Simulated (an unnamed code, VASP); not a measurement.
# One calculation of Si, two programs

```
Si
1.0
     0.00000   -2.73488   -2.73488
     2.73488    0.00000   -2.73488
     2.73488   -2.73488    0.00000
Si
2
Direct
  0.00000 0.00000 0.00000
  0.75000 0.75000 0.75000
```

Alike in both runs: functional PBE; k mesh 10 × 10 × 10; occupations gaussian, width 0.02 eV; no spin polarisation.

The unnamed code relaxed the structure, and its values are those at the end. VASP's run is a single point on that final structure, the one shown.

```csv
,VASP,unnamed code
version,VASP 6.6.1,unnamed code
potentials or method,"VASP PAW PBE potentials, release 64 (Si)","scalar-relativistic, plane waves, PAW"
plane-wave cutoff (eV),520,420
valence electrons in the cell,8,8
```

The unnamed code gave:

* gap on the k mesh at the Fermi level (eV): 0.62
* least direct gap on the mesh (eV): 2.55
* pressure (GPa): 0.0

Question: Which values does VASP return?

Answer: gap on the k mesh at the Fermi level (eV): 0.62; least direct gap on the mesh (eV): 2.56; pressure (GPa): -0.1.

A k mesh can miss the band edges. PBE gaps usually lie below the measured ones, often by a third to a half.
